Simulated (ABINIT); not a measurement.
Runs of ABINIT 10.8.3 (patched build) on BaAs2Pd2. The structure is tetragonal, space group P4/mmm (No. 123). The conventional cell has a = 4.376 Å, b = 4.376 Å, c = 5.785 Å, α = 90.00°, β = 90.00°, γ = 90.00°. Ba (site symmetry 4/mmm) is surrounded by 8 As at 3.48 Å and 8 Pd at 3.63 Å. Around Pd (site symmetry mmm) lie 4 As at 2.55 Å. As (site symmetry 4mm) is surrounded by 4 Pd at 2.55 Å and 1 As at 2.60 Å. The cell is a database's computed one.

```csv
level,potentials or basis,k mesh,mesh quality,gap on the mesh (eV),pressure (GPa),largest force (eV/Å)
PBEsol,JTH PAW PBE v2.0,5 × 5 × 4,not flagged,none,-1.5,0.25
PBEsol,JTH PAW PBE v2.0,4 × 4 × 3,coarse,none,-1.6,0.59
LDA,JTH PAW LDA v2.0,5 × 5 × 4,not flagged,none,(b),(c)
PBE,JTH PAW PBE v2.0,2 × 2 × 2,coarse,none,3.1,(a)
PBE,JTH PAW PBE v2.0,4 × 4 × 3,coarse,none,2.7,0.87
```

Alike in all rows: task single point; no spin polarisation; cell as given; cutoff (eV) 626; smearing fermi-dirac 0.05 eV.

**Question.** Fill in the values left out.

**Answer.** (a) 0.49; (b) -4.0; (c) 0.04.

Caveats: some runs use coarse meshes; this set's barium file shifts pressures by 1.5 GPa and gaps by 0.1 eV against other sets; the PAW data sets were made with another functional, which shifts forces and pressure a little (some runs).

A k mesh can miss the band edges, and the runs leave out spin-orbit coupling on As, Ba, Pd.

A gap of «none» marks a metal or a gap under the smearing width.

Wall-clock times with 5 atoms in the input: PBE single point (2 runs), 59 s to 3.2 min each; PBEsol single point (2 runs), 3.3 to 5 min each; LDA single point, 5 min. They ran on one thread of Arm Neoverse V1. Launch command: `abinit run.abi > log 2>&1`. This isn't a like-for-like benchmark. The hosts were shared with other jobs, which can slow a run.
